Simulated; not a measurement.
**LiGaO2: further runs on the relaxed cell**

An exercise on one series of results from a longer session: the logs are not shown, and one member is left open.

Program: an electronic-structure code. Level of theory: DFT PBE, scalar-relativistic, plane waves, PAW. These are calculated values, not measurements.

1 further run of the same task is left out (set aside as unsound or not needed).

### Starting point

It takes space group Pna2_1 (No. 33, orthorhombic). Conventional cell: a = 5.460 Å, b = 6.436 Å, c = 5.084 Å, α = 90.00°, β = 90.00°, γ = 90.00°. Li (site symmetry 1) is surrounded by 4 O at 1.99 to 2.01 Å. Ga (site symmetry 1) is surrounded by 4 O at 1.87 to 1.88 Å. Around O (site symmetry 1) lie 2 Ga at 1.87 to 1.88 Å and 2 Li at 1.99 to 2.01 Å. O (site symmetry 1) is surrounded by 2 Ga at 1.87 to 1.88 Å and 2 Li at 2.01 Å.

Coordinates:

```cif
data_structure
_symmetry_space_group_name_H-M 'P 1'
_symmetry_Int_Tables_number 1
_cell_length_a 5.4596
_cell_length_b 6.4357
_cell_length_c 5.0842
_cell_angle_alpha 90.000
_cell_angle_beta 90.000
_cell_angle_gamma 90.000
_cell_volume 178.64
loop_
_atom_site_label
_atom_site_type_symbol
_atom_site_fract_x
_atom_site_fract_y
_atom_site_fract_z
_atom_site_occupancy
Li1 Li 0.41743 0.12451 0.50043 1
Li2 Li 0.58257 0.87549 0.00043 1
Li3 Li 0.08257 0.62451 0.00043 1
Li4 Li 0.91743 0.37549 0.50043 1
Ga1 Ga 0.08165 0.12610 0.00446 1
Ga2 Ga 0.91835 0.87390 0.50446 1
Ga3 Ga 0.41835 0.62610 0.50446 1
Ga4 Ga 0.58165 0.37390 0.00446 1
O1 O 0.06967 0.11351 0.37357 1
O2 O 0.93033 0.88649 0.87357 1
O3 O 0.43033 0.61351 0.87357 1
O4 O 0.56967 0.38649 0.37357 1
O5 O 0.40817 0.13720 0.89474 1
O6 O 0.59183 0.86280 0.39474 1
O7 O 0.09183 0.63720 0.39474 1
O8 O 0.90817 0.36280 0.89474 1
```

This cell was relaxed beforehand with the same method: volume 11.17 Å³/atom, gap on the mesh 3.21 eV.

Set-up of the first run:

input.yaml

```yaml
crystal:
  lattice:
    - [5.4596376174, 0.0, 0.0]
    - [0.0, 6.4357190796, 0.0]
    - [0.0, 0.0, 5.0841864229]
  atoms:
    - { symbol: Li, position: [0.4174333768, 0.1245106025, 0.5004327422] }
    - { symbol: Li, position: [0.5825666232, 0.8754893975, 0.0004327422] }
    - { symbol: Li, position: [0.0825666232, 0.6245106025, 0.0004327422] }
    - { symbol: Li, position: [0.9174333768, 0.3754893975, 0.5004327422] }
    - { symbol: Ga, position: [0.0816464624, 0.1260978404, 0.0044616981] }
    - { symbol: Ga, position: [0.9183535376, 0.8739021596, 0.5044616981] }
    - { symbol: Ga, position: [0.4183535376, 0.6260978404, 0.5044616981] }
    - { symbol: Ga, position: [0.5816464624, 0.3739021596, 0.0044616981] }
    - { symbol: O, position: [0.0696661054, 0.1135077244, 0.3735691834] }
    - { symbol: O, position: [0.9303338946, 0.8864922756, 0.8735691834] }
    - { symbol: O, position: [0.4303338946, 0.6135077244, 0.8735691834] }
    - { symbol: O, position: [0.5696661054, 0.3864922756, 0.3735691834] }
    - { symbol: O, position: [0.4081665166, 0.1371989372, 0.8947363763] }
    - { symbol: O, position: [0.5918334834, 0.8628010628, 0.3947363763] }
    - { symbol: O, position: [0.0918334834, 0.6371989372, 0.3947363763] }
    - { symbol: O, position: [0.9081665166, 0.3628010628, 0.8947363763] }
basis:
  ecutwfc: 420
kpoints:
  mp_grid: { grid: [4, 4, 6] }
hamiltonian:
  xc: pbesol
scf:
  occupations: { method: gaussian, width: 0.02 }
output:
  forces: true
  stress: true
  eigenvalues: true
  write_density: true
  write_potential: true
  elf: true
  volumetric_format: npy
relax:
  adjacent_minimum: "off"
  f_tol: 0.005
  max_steps: 50
  cell: { stress_tol: 0.05 }
```

Run with:

```
$ dft run input.yaml --threads 8 --pin off --max-ram 22528MiB --backend cpu --events-out ev --progress --plain --runs-dir out
```

Among the steps run: Relaxing with PBEsol; The cell under PBE+D3(BJ); Relaxing with LDA; The cell under r2SCAN.

One table of the session follows, with a row left open; its other results are not shown here.

It belongs to the step «Relaxed cells side by side». 

| functional | a (Å) | b (Å) | c (Å) | volume (Å³/atom) | gap on the mesh (eV) |
| --- | --- | --- | --- | --- | --- |
| PBE | 5.460 | 6.436 | 5.084 | 11.17 | 3.21 |
| PBEsol | 5.398 | 6.366 | 5.014 | 10.77 | 3.26 |
| PBE+D3(BJ) | 5.413 | 6.358 | 5.027 | 10.81 | 3.29 |
| LDA | 5.331 | 6.258 | 4.938 | 10.30 | 3.42 |
| r2SCAN | ? | ? | ? | ? | ? |

**Question.** Estimate the row for r2SCAN.

The run gave: a (Å): 5.395; b (Å): 6.350; c (Å): 5.007; volume (Å³/atom): 10.72; gap on the mesh (eV): 3.97. In the column «a (Å)» it lies between LDA (5.331) and PBEsol (5.398).

Wall-clock times with 16 atoms in the input, where recorded: PBE cell relaxation, 63 s; PBE+D3(BJ) cell relaxation, 96 s; PBEsol cell relaxation, 1.7 min; LDA cell relaxation, 1.9 min; r2SCAN cell relaxation, 2.1 min. They ran on 8 threads of Arm Neoverse N1 or Arm Neoverse V2. This isn't a like-for-like benchmark. The hosts were shared, so the times are rough. The program was a development build.
